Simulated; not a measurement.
A run of the program is set up as follows.

input.yaml

```yaml
crystal:
  lattice:
    - [3.4333277683, 0.0, 0.0]
    - [-1.7166638842, 2.9733490669, 0.0]
    - [0.0, 0.0, 6.39995]
  atoms:
    - { symbol: Ta, position: [0.023178, 0.015818, 0.010896] }
    - { symbol: Se, position: [0.660138, 0.334101, 0.746625] }
    - { symbol: S, position: [0.337111, 0.675477, 0.248532] }
kpoints:
  mp_grid: { grid: [9, 9, 4] }
scf:
  occupations: { method: fermi_dirac, width: 0.05 }
hamiltonian:
  xc: pbesol
  pseudopotentials: { kind: all_electron, lapw: { basis_error: 0.001 } }
output:
  forces: true
  stress: true
  eigenvalues: true
  populations: true
```

Potentials or basis: all-electron LAPW, scalar-relativistic.

Run with:

```console
$ dft run input.yaml --threads 2 --pin off --max-ram 8192MiB --backend cpu --events-out ev --progress --plain --runs-dir out
```

Estimate the Loewdin charges.

Ta +0.53; Se -0.13; S -0.22 e.

What does it give for the band gap on the k mesh?

None (metal or under the smearing width).

Predict the largest force.

0.610 eV/Å.

Stress tensor (GPa, compression positive):
```
-4.12  0.26 -0.66
 0.26 -4.64 -0.68
-0.66 -0.68 -3.87
```

 Spin-orbit coupling is left out, which matters for the levels of Ta.

Time and hardware: the PBEsol single point behind this (3 atoms in its input) took 2 min (wall time) on 2 threads of Arm Neoverse V2, with a peak memory of 1.1 GiB. The host was shared, and the program was a development build.
